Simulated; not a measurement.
## Magnetic and orbital states of BaIrF₆

The cell (8 atoms) is BaIrF₆ as an experimental structure (space group R-3). Source: COD entry 2016268; it may be a high-temperature, high-pressure or metastable form.

```
Ir F Ba
1.0
     3.69825    2.13519    2.42753
    -3.69825    2.13519    2.42753
     0.00000   -4.27037    2.42753
Ir F Ba
1 6 1
Direct
  0.00000 0.00000 0.00000
  0.23690 0.32360 0.93150
  0.93150 0.23690 0.32360
  0.32360 0.93150 0.23690
  0.76310 0.67640 0.06850
  0.06850 0.76310 0.67640
  0.67640 0.06850 0.76310
  0.50000 0.50000 0.50000
```

Atoms are numbered from 1 in the order listed.

Computed with a development build ahead of 0.2.0, DFT, r2SCAN, PAW, plane waves, scalar-relativistic.

* Plane-wave cutoff: 500 eV
* k-point mesh: 4×4×4 (Γ-centred)
* Occupations: Fermi–Dirac smearing, 0.02 eV
* Valence electrons: 69

The total moment includes the space between the atomic spheres.

Gaps of semilocal functionals run low against measured ones. With one magnetic atom in the cell its copies can only be parallel; orders in a larger cell may lie lower.

The mesh is too coarse to rank close states of a metal with certainty: differences of some tens of meV/atom may change, at times in sign.

Command:
```sh
dft run input.yaml --threads 2 --pin off --max-ram 5120MiB --backend cpu --events-out ev --progress --plain --runs-dir out
```

Machine: 2 threads of AMD EPYC 9R45 96-Core Processor (Zen 5), on a shared host.

In a plain SCF nothing is tried after convergence. The default search lets the program follow hints of a lower state (another filling of open shells, a soft direction), where it sees any. The standard search can try other orders and fillings too, with no guarantee of the lowest state. With a search on, the program may also reshape the start on open shells. Ends within 0.2 meV/atom and 0.1 μB count as one state.

```tsv
start	iterations	wall time (s)	final moments of Ir1 (μB)	total (μB)	gap (eV)	F − F(lowest) (meV/atom)
the moments in brackets, symmetry off, default search [Ir1 1.00 μB]	42	50	0.52	1.00	0.44	0.0
the moments in brackets, standard search for lower states [Ir1 1.00 μB]	48	17	0.51	1.00	0.41	9.1
usual moment, default search for lower states [Ir1 1.00 μB]	29	12	0.51	1.00	0.41	9.1
the moments in brackets, symmetry off, plain SCF [Ir1 1.00 μB]	49	85	0.49	1.00	none	15.1
spin on, no moments given (the program may seed its own), plain SCF	13	5	0.49	1.00	none	15.1
usual moment scaled by 0.1, plain SCF [Ir1 0.10 μB]	17	6.4	0.49	1.00	none	15.1
usual moment times 1.4, plain SCF [Ir1 1.40 μB]	18	8	0.49	1.00	none	15.1
usual moment, plain SCF [Ir1 1.00 μB]	18	6.9	0.49	1.00	none	15.1
no spin polarisation	10	2.9	0.00	0.00	none	36.9
```

The 9 converged runs end in 4 distinct states. The lowest is spin-polarised, site moments Ir1 0.52 μB, total 1.00 μB per cell, a gap of 0.44 eV on the k-mesh; it was reached by the start “the moments in brackets, symmetry off, default search [Ir1 1.00 μB]”. Switching spin polarisation off costs 36.9 meV/atom. The same kind of order also converges up to 15.1 meV/atom too high (spin-polarised, site moments Ir1 0.49 μB, total 1.00 μB per cell, no gap on the k-mesh), so convergence alone doesn't show that a state is the lowest. The lowest state has less symmetry than the crystal, so which of the equivalent atoms carry which values depends on the start. The lowest state breaks the symmetry that the plain starts keep. The search isn't exhaustive: larger magnetic cells and non-collinear orders weren't tried.
